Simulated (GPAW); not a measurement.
# InP (F-43m) in GPAW: notebook, part 2 of 2

GPAW 26.7.0. The steps go on from the part before.

### Step 3. Equation of state, revPBE+D4

The input, run.py:

```python
from ase.calculators.mixing import SumCalculator
from ase.eos import EquationOfState
from ase.io import Trajectory
from ase.spacegroup import crystal
from ase.units import GPa
from dftd4.ase import DFTD4
from gpaw import GPAW, PW

# In 4a
# P 4c
atoms = crystal(['In', 'P'],
                basis=[[0.0, 0.0, 0.0],
                       [0.25, 0.25, 0.25]],
                spacegroup=216, setting=1,  # F-43m
                cellpar=[5.861, 5.861, 5.861, 90.0, 90.0, 90.0],
                primitive_cell=True)

traj = Trajectory('eos.traj', 'w')
volumes, energies = [], []
for x in [0.94, 0.96, 0.98, 1.0, 1.02, 1.04, 1.06]:
    a = atoms.copy()
    a.set_cell(atoms.cell * x**(1 / 3), scale_atoms=True)
    calc = GPAW(mode=PW(600),
                xc='revPBE',
                kpts={'size': (6, 6, 6), 'gamma': True},
                occupations={'name': 'fermi-dirac', 'width': 0.05},
                nbands=18,
                convergence={'density': 1e-05, 'energy': 1e-05},
                maxiter=150,
                txt=f'eos-{x:.2f}.txt')
    a.calc = SumCalculator([calc, DFTD4(method='revpbe')])
    energies.append(a.get_potential_energy())
    volumes.append(a.get_volume())
    p = -a.get_stress()[:3].mean() / GPa
    calc.write(f'eos-{x:.2f}.gpw')
    traj.write(a)
    print(f'{x:.2f} {volumes[-1]:10.4f} A^3 {energies[-1]:14.6f} eV {p:9.3f} GPa', flush=True)

v0, e0, B = EquationOfState(volumes, energies, eos='birchmurnaghan').fit()
print(f'V0 = {v0:.4f} A^3, E0 = {e0:.6f} eV, B0 = {B / GPa:.2f} GPa')
```

Potentials or basis: the program's PAW data sets (release 1.2.1) made for this functional, pw.

Command:

```
$ OMP_NUM_THREADS=1 python run.py
```

It converged, with:

- Equilibrium volume: 25.36 Å³/atom
- Bulk modulus: 66 GPa
- Pressure derivative of the bulk modulus: 4.7

Energy against volume, from the lowest point:
```
volume (Å³/atom)  energy (meV/atom)
          23.657              26.65
          24.160              12.58
          24.663               3.88
          25.167               0.00
          25.670               0.44
          26.173               4.70
          26.677              12.38
```

### Step 4. Equation of state, BLYP+D3(BJ)

run.py: that of step 3 with these lines changed.

```diff
@@ -5,4 +5,6 @@
 from ase.units import GPa
-from dftd4.ase import DFTD4
-from gpaw import GPAW, PW
+from dftd3.ase import DFTD3
+from gpaw import GPAW, PW, setup_paths
+
+setup_paths.insert(0, '.')
 
@@ -23,3 +25,3 @@
     calc = GPAW(mode=PW(600),
-                xc='revPBE',
+                xc='BLYP',
                 kpts={'size': (6, 6, 6), 'gamma': True},
@@ -28,5 +30,6 @@
                 convergence={'density': 1e-05, 'energy': 1e-05},
+                eigensolver='davidson',
                 maxiter=150,
                 txt=f'eos-{x:.2f}.txt')
-    a.calc = SumCalculator([calc, DFTD4(method='revpbe')])
+    a.calc = SumCalculator([calc, DFTD3(method='blyp', damping='d3bj')])
     energies.append(a.get_potential_energy())
```

Potentials or basis: PAW data sets generated in the run's folder for this functional, pw.

Command:

```
$ gpaw-setup -f BLYP In P
$ OMP_NUM_THREADS=1 python run.py
```

Output:

```text
__  _  _
 | _ |_)|_||  |
 |__||  | ||/\| - 26.7.0

Input parameters:
  mode=PW(ecut=600.0),
  convergence={'density': 1e-05, 'energy': 1e-05},
  eigensolver=Davidson(niter=2),
  kpts=MonkhorstPack(size=(6, 6, 6), gamma=True),
  maxiter=150,
  nbands=18,
  occupations=Occupations(name='fermi-dirac', width=0.05),
  xc=XC(name='BLYP')

Diagonalizing LCAO Hamiltonian
Converting LCAO to pw mode

           P

       In

Atoms  # Å, Bohr magnetons
|   | symbol |        x |        y |        z |    initial magnetic moments |
|---|--------|----------|----------|----------|-----------------------------|
| 0 |     In | 0.000000 | 0.000000 | 0.000000 | ( 0.0000,  0.0000,  0.0000) |
[... 172 lines left out ...]
|iter:   1| |   -7.489867 | -0.18 |       |
|iter:   2| |   -7.398634 | -1.92 | -1.08 |
|iter:   3| |   -7.048099 | -1.66 | -1.12 |
|iter:   4| |   -7.045857 | -3.09 | -1.75 |
|iter:   5| |   -7.046299 | -3.78 | -2.17 |
|iter:   6| |   -7.046400 | -4.45 | -2.84 |
|iter:   7| |   -7.046409c| -5.39 | -3.53 |
|iter:   8| |   -7.046410c| -6.16 | -4.34 |
|iter:   9| |   -7.046410c| -6.87 | -5.02c|
|iter:  10| |   -7.046410c| -7.76c| -5.41c|

Converged in 10 steps
Energy contributions relative to reference atoms: (reference = -169299.769639)

Energy contributions:
  Kinetic:          32.209928
  Coulomb:         -28.510743
  Zero:              0.086807
  External:          0.000000
  Xc:              -10.832401
  Entropy:          -0.000001
  Spinorbit:         0.000000
  ----------------------------
  Free energy:      -7.046411
  Extrapolated:     -7.046410

dipole moment: (-22.175542, -22.175542, -22.175542)  # |e|*Ang

Fermi level: 6.532
Eigenvalues  # (at kpt = [0.000, 0.000, 0.000])
| band index |      eig [eV] | occ [0-2] |
|------------|---------------|-----------|
|          0 |        -8.265 |     2.000 |
|          1 |        -8.265 |     2.000 |
|          2 |        -8.265 |     2.000 |
|          3 |        -8.073 |     2.000 |
|          4 |        -8.073 |     2.000 |
|          5 |        -5.938 |     2.000 |
[... 10 lines left out ...]
|         16 |        17.543 |     0.000 |
|         17 |        17.543 |     0.000 |

Gap: 0.944 eV
Transition (v -> c):
  (s=0, k=0, n=8, [0.00, 0.00, 0.00]) -> (s=0, k=0, n=9, [0.00, 0.00, 0.00])
No difference between direct/indirect transitions

Stress tensor  # eV/Ang^3
|         x |         y |         z |
|-----------|-----------|-----------|
| -0.074731 |  0.000000 | -0.000000 |
|  0.000000 | -0.074731 |  0.000000 |
| -0.000000 |  0.000000 | -0.074731 |

# Writing to eos-0.94.gpw (mode='')
```

Results:

```
Equilibrium volume                      : 25.66 Å³/atom
Bulk modulus                            : 62 GPa
Pressure derivative of the bulk modulus : 4.8
```

Energy against volume, from the lowest point:
| volume (Å³/atom) | energy (meV/atom) |
| --- | --- |
| 23.657 | 35.69 |
| 24.160 | 19.24 |
| 24.663 | 8.16 |
| 25.167 | 1.92 |
| 25.670 | 0.00 |
| 26.173 | 1.91 |
| 26.677 | 7.24 |

### Step 5. Equation of state, vdW-DF

The input, run.py:

```python
from ase.eos import EquationOfState
from ase.io import Trajectory, read
from ase.units import GPa
from gpaw import GPAW, PW

atoms = read('POSCAR')

traj = Trajectory('eos.traj', 'w')
volumes, energies = [], []
for x in [0.94, 0.96, 0.98, 1.0, 1.02, 1.04, 1.06]:
    a = atoms.copy()
    a.set_cell(atoms.cell * x**(1 / 3), scale_atoms=True)
    calc = GPAW(mode=PW(600),
                xc={'name': 'vdW-DF', 'backend': 'libvdwxc'},
                kpts={'size': (6, 6, 6), 'gamma': True},
                occupations={'name': 'fermi-dirac', 'width': 0.05},
                nbands=18,
                convergence={'density': 1e-05, 'energy': 1e-05},
                maxiter=150,
                txt=f'eos-{x:.2f}.txt')
    a.calc = calc
    energies.append(a.get_potential_energy(force_consistent=True))
    volumes.append(a.get_volume())
    calc.write(f'eos-{x:.2f}.gpw')
    traj.write(a)
    print(f'{x:.2f} {volumes[-1]:10.4f} A^3 {energies[-1]:14.6f} eV', flush=True)

v0, e0, B = EquationOfState(volumes, energies, eos='birchmurnaghan').fit()
print(f'V0 = {v0:.4f} A^3, E0 = {e0:.6f} eV, B0 = {B / GPa:.2f} GPa')
```

The input, POSCAR:

```
InP
1.0
    0.0000000000      2.9305000000      2.9305000000
    2.9305000000      0.0000000000      2.9305000000
    2.9305000000      2.9305000000      0.0000000000
In P
1 1
Direct
    0.0000000000      0.0000000000      0.0000000000
    0.7500000000      0.7500000000      0.7500000000
```

Potentials or basis: GPAW PAW data sets (gpaw-data 1.2.1), pw.

Command:

```
$ OMP_NUM_THREADS=1 python run.py
```

Results (log left out):

```
Equilibrium volume : 27.79 Å³/atom (rough: see the caveat)
Bulk modulus       : 54 GPa (rough)
```

Energy against volume, from the lowest point:
```tsv
volume (Å³/atom)	energy (meV/atom)
23.657	130.28
24.160	94.63
24.663	65.30
25.167	41.70
25.670	23.30
26.173	9.55
26.677	0.00
```

Caveat: the minimum lies near or beyond the end of the volumes run; the PAW data sets were made with another functional, which shifts forces and pressure a little.

### Step 6. Overview

| level | potentials or basis | cutoff (eV) | eigensolver | grid spacing | V0 of scaled cells (Å³/atom) | B0 (GPa) |
| --- | --- | --- | --- | --- | --- | --- |
| PBE | GPAW PAW data sets (gpaw-data 1.2.1), lcao:dzp | - | - | 0.18 Å | 26.56 | 59 |
| revPBE+D4 | the program's PAW data sets (release 1.2.1) made for this functional, pw | 600 | - | - | 25.36 | 66 |
| BLYP+D3(BJ) | PAW data sets generated in the run's folder for this functional, pw | 600 | davidson | - | 25.66 | 62 |
| vdW-DF | GPAW PAW data sets (gpaw-data 1.2.1), pw | 600 | - | - | - | - |

Alike in all rows: task equation of state; no spin polarisation; cell as given; k mesh 6 × 6 × 6; smearing fermi-dirac 0.05 eV.

Caveats: the basis of atomic orbitals isn't converged, which shifts pressures, moduli and gaps (some runs); the minimum lies near or beyond the end of the volumes run (some runs); the PAW data sets were made with another functional, which shifts forces and pressure a little (some runs).

Total energies depend on the potentials used, so only differences within one code and one set of settings carry meaning.

### Step 7. How close it comes

Step 2. A measured bulk modulus of InP is 71 GPa (a printed reference work, data compilation); the calculated 59 GPa misses it by -16.3 %. The fit is for a static lattice scaled at fixed shape and fixed fractional positions.

Step 3. Against the measured bulk modulus of InP, 71 GPa (a printed reference work, data compilation), the calculated 66 GPa is off by -7.2 %. The fit is for a static lattice scaled at fixed shape and fixed fractional positions.

Step 4. Against the measured bulk modulus of InP, 71 GPa (a printed reference work, data compilation), the calculated 62 GPa is off by -12.1 %. The fit is for a static lattice scaled at fixed shape and fixed fractional positions.
